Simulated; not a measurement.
# CsBrF6: zone-centre modes

All numbers below come from an electronic-structure code, DFT PBEsol, scalar-relativistic, plane waves, PAW. Cutoff 420 eV, Γ-centred 6×6×6 k-points, Gaussian smearing of 0.05 eV. No spin polarisation.

Reference structure (relaxed at this level; it needn't be the usual structure):

```xyz
8
Lattice="4.0010 2.3100 2.6764 -4.0010 2.3100 2.6764 0.0000 -4.6200 2.6764" Properties=species:S:1:pos:R:3 pbc="T T T"
Cs    0.0000    0.0000    4.0146
Br    0.0000    0.0000    0.0000
F     2.5600    1.8176    3.7826
F     0.2941   -3.1258    3.7826
F    -2.8541    1.3082    3.7826
F    -2.5600   -1.8176    4.2466
F    -0.2941    3.1258    4.2466
F     2.8541   -1.3082    4.2466
```

Harmonic modes by finite displacements of 0.02 Å, without the LO–TO term.

Task: At this geometry, is the structure stable against these modes?

Result: Yes: no mode is imaginary beyond 10 cm⁻¹, and only the three translations lie near zero.

Task: List the wavenumbers in cm⁻¹.

Result: 0, 0, 0, 35, 54, 54, 60, 60, 60, 160, 161, 161, 182, 182, 205, 234, 234, 234, 425, 425, 486, 498, 498, 553.

Cost: 1 run of about 9.5 core-minutes, on Arm Neoverse V1 (shared hosts).